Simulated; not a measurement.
ZrH2 at several levels of theory

One geometry, relaxed with PBE, and single points on it; plane waves with PAW potentials, scalar-relativistic unless the row names spin-orbit coupling. No spin polarisation. Meshes are on the primitive cell of 3 atoms. Gaps are the least over mesh and band path; pressure is positive in compression. Smearing is Gaussian, 0.10 eV.

```
Zr H
1.0
    -1.76741    1.76741    2.20851
     1.76741   -1.76741    2.20851
     1.76741    1.76741   -2.20851
Zr H
1 2
Direct
  0.00000 0.00000 0.00000
  0.75000 0.25000 0.50000
  0.25000 0.75000 0.50000
```

```csv
level,cutoff (eV),k mesh,gap (eV),pressure (GPa),rough cost with bands (core-min)
PBE,420,16×16×16,0,0.0,0.5
```

**Question.** What do r2SCAN, PBE with spin-orbit coupling, PBEsol give on the same cell?

**Answer.**
```csv
level,cutoff (eV),k mesh,gap (eV),pressure (GPa),rough cost with bands (core-min)
r2SCAN,500,16×16×16,0,-0.7,0.8
PBE with spin-orbit coupling,420,16×16×16,0,0.0,0.7
PBEsol,420,16×16×16,0,-3.9,0.5
```